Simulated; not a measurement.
Input for the program (plane-wave DFT, PAW):

```yaml
crystal:
  lattice:
    - [4.1681106533, 0.0, 0.0]
    - [-2.0840553266, 3.6096897115, 0.0]
    - [0.0, 0.0, 6.83999007]
  atoms:
    - { symbol: In, position: [0.66666667, 0.33333333, 0.50019625] }
    - { symbol: In, position: [0.33333333, 0.66666667, 0.00019625] }
    - { symbol: P, position: [0.66666667, 0.33333333, 0.87480475] }
    - { symbol: P, position: [0.33333333, 0.66666667, 0.37480475] }
basis:
  ecutwfc: 420
kpoints:
  mp_grid: { grid: [9, 9, 4] }
hamiltonian:
  xc: pbe
scf:
  occupations: { method: gaussian, width: 0.02 }
output:
  forces: true
  stress: true
  eigenvalues: true
relax:
  adjacent_minimum: "off"
  f_tol: 0.005
  max_steps: 80
  cell: { stress_tol: 0.05 }
```

Run as
```bash
dft run input.yaml --threads 1 --pin off --max-ram 2560MiB --backend cpu --events-out ev --progress --plain --runs-dir out
```

Level of theory: DFT PBE, scalar-relativistic, plane waves, PAW.

Abridged output (final results; tables in files aren't shown):

```
SCF 4 converged in 6 iterations: F = -12707.994151 eV  dr2 = 6.49e-12
SCF converged after 6 iterations
Free energy (F): -12707.994151 eV
Harris-Foulkes:  -12707.994151 eV  (|F-HF|=1.27e-11)
Internal energy: -12707.994151 eV  (E = F + TS)
E sigma→0 (E₀):  -12707.994151 eV
Fermi energy:    6.672215 eV
--- Per-component energies (eV) ---
  E_band       = -122.352297
  E_kinetic    = 624.479950
  E_local      = -2861.386371  (includes V_loc(G=0)·N_el)
  E_nonlocal   = 802.628383
  E_hartree    = 1127.349924
  E_xc         = -551.990115
  E_vxc        = -318.119938  (∫ρ·V_xc dr)
  E_paw        = -9450.363023  (= ΣΔE_a)
  E_vpaw       = -624.654129  (= ΣTr[D̂ρ^β])
  E_aug_tail   = 0.000057  (compensation charges beyond the density's cutoff)
  E_ewald      = -2398.712955
  E_smearing   =  0.000000  (= −TS)
--- Forces (eV/Å), atoms counted from 1 ---
  atom   1  In     0.00000000     0.00000000     0.00083028
  atom   2  In     0.00000000     0.00000000     0.00083028
  atom   3  P      0.00000000     0.00000000    -0.00083036
  atom   4  P      0.00000000     0.00000000    -0.00083036
--- Stress (GPa, compression-positive) ---
       -0.019609       0.000000       0.000000
        0.000000      -0.019609       0.000000
        0.000000       0.000000      -0.008593
  P = ⅓ Tr σ = -0.0159 GPa (-0.159 kbar)
--- Band table (eV; the first three rows and the last of 36) ---
  k-point 0: bands = ["-7.8154", "-7.7161", "-7.7110", "-7.7110", "-7.6920", "-7.6920", "-7.6019", "-7.6019", "-7.5732", "-7.5732", "-4.8147", "-3.2421", "0.9053", "5.4587", "5.4587", "6.3262", "6.4207", "6.4207", "6.9232", "7.5586", "10.3763", "10.3763"]
  k-point 1: bands = ["-7.8011", "-7.7309", "-7.7089", "-7.7089", "-7.6954", "-7.6954", "-7.5971", "-7.5971", "-7.5768", "-7.5768", "-4.6509", "-3.5826", "1.5451", "4.7949", "5.5785", "5.5785", "6.2530", "6.2530", "7.7156", "8.0454", "10.5272", "10.5300"]
  k-point 2: bands = ["-7.7662", "-7.7662", "-7.7028", "-7.7028", "-7.7028", "-7.7028", "-7.5863", "-7.5863", "-7.5863", "-7.5863", "-4.1923", "-4.1923", "3.0176", "3.0176", "5.8926", "5.8926", "5.8926", "5.8926", "8.1072", "8.1072", "10.9557", "10.9557"]
  k-point 35: bands = ["-7.8359", "-7.8359", "-7.6645", "-7.6645", "-7.6589", "-7.6589", "-7.5918", "-7.5918", "-7.5885", "-7.5885", "-2.7627", "-2.7627", "0.9345", "0.9345", "3.3829", "3.3829", "5.0599", "5.0599", "8.9010", "8.9010", "11.1013", "11.1013"]
--- Relaxed structure (3 steps of the walk, 3 accepted, 1 SCFs on fresh bases) ---
  F+E_penalty+E_count = -12707.99415055 eV   max|allowed force component| = 8.303e-4 eV/Å   (the final SCF, on the basis selected at the relaxed cell)
  cell:  # Å, volume = 105.8170 Å³
    - [4.20747312, 0.0, 0.0]
    - [-2.10373656, 3.64377861, 0.0]
    - [0.0, 0.0, 6.90211597]
  atoms:
    - { symbol: In, position: [0.66666666, 0.33333333, 0.50010001] }
    - { symbol: In, position: [0.33333333, 0.66666666, 0.00010001] }
    - { symbol: P, position: [0.66666666, 0.33333333, 0.87490098] }
    - { symbol: P, position: [0.33333333, 0.66666666, 0.37490098] }
```

The relaxation met its thresholds.

The run took 18 s on 1 thread of AMD EPYC 9R14 (Zen 4), with other jobs on the host, peak memory 0.42 GiB.